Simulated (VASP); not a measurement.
Crystal: CeBPt3.

```xyz
5
Lattice="4.0043 0.0000 0.0000 0.0000 4.0043 0.0000 0.0000 0.0000 5.0755" Properties=species:S:1:pos:R:3 pbc="T T T"
Pt    2.0022    0.0000    2.6438
Pt    0.0000    2.0022    2.6438
Pt    2.0022    2.0022    0.6096
Ce    0.0000    0.0000    0.0000
B     2.0022    2.0022    3.4513
```

| Item | Value |
| --- | --- |
| Program | VASP 6.6.1 |
| Task | relaxation of cell and atoms |
| Functional | PBE |
| Dispersion | D3(BJ) |
| Potentials or basis | VASP PAW PBE potentials, release 64 (Pt, Ce, B) |
| Cutoff | 600 eV |
| k mesh | 7 × 7 × 5 |
| Occupations | fermi-dirac, width 0.05 eV |
| Spin | collinear spin, ferromagnetic start |
| Starting moments | [0.0, 0.0, 0.0, 1.0, 0.0] μB |

At the start: pressure -2.5 GPa; volume 16.28 Å³/atom.

Task: Where does the relaxation end?

Result: Over 21 steps the energy falls by 36.9 meV/atom and the volume is 15.96 Å³/atom (-2.0 %); space group P4mm (No. 99, to 0.05 Å); moment 0.65 μB per cell.

Step by step:
```
step  energy change (eV)  largest force (eV/Å)  pressure (GPa)  volume (Å³)
   1              0.0000                1.6540           -2.52        81.38
   2             -0.1233                0.5873            4.34        78.41
   3             -0.1274                0.6601            3.85        78.58
   4             -0.1320                0.7963           -2.54        81.03
   5             -0.1610                0.4049            0.43        79.84
   6             -0.1694                0.2158           -0.95        80.32
   7             -0.1695                0.2210           -0.97        80.34
   8             -0.1745                0.2530            0.68        79.61
   9             -0.1745                0.2526            0.61        79.63
  10             -0.1801                0.1378            0.41        79.68
  11             -0.1832                0.0790            0.23        79.73
  12             -0.1826                0.1828           -0.09        79.82
  13             -0.1840                0.0580            0.12        79.76
  14             -0.1840                0.0798            0.06        79.77
  15             -0.1840                0.0587            0.08        79.77
  16             -0.1840                0.0685            0.07        79.77
  17             -0.1843                0.0151           -0.18        79.87
  18             -0.1843                0.0181           -0.14        79.86
  19             -0.1843                0.0151           -0.13        79.86
  20             -0.1843                0.0112            0.26        79.73
  21             -0.1844                0.0051            0.02        79.78
```

Final structure:
```yaml
crystal:
  lattice:
    - [3.94164, 0.00000, 0.00000]
    - [0.00000, 3.94164, 0.00000]
    - [0.00000, 0.00000, 5.13512]
  atoms:
    - { symbol: Pt, position: [0.50000, 0.00000, 0.51339] }
    - { symbol: Pt, position: [0.00000, 0.50000, 0.51339] }
    - { symbol: Pt, position: [0.50000, 0.50000, 0.12156] }
    - { symbol: Ce, position: [0.00000, 0.00000, 0.98244] }
    - { symbol: B, position: [0.50000, 0.50000, 0.71113] }
```

Caveat: the magnetic or orbital state may not be the lowest; without U or exact exchange the f levels are misplaced, which can close gaps and shift moments and volumes; pairwise dispersion overbinds metals, which lowers pressure and volume.

Cost: the PBE+D3(BJ) cell relaxation behind this (5 atoms in its input) took 33 min of wall time on one MPI rank of Intel Xeon 6975P-C (Granite Rapids). Launch command: `mpirun -np 1 vasp_std > vasp.out`. The host was shared with other jobs, which can slow a run.
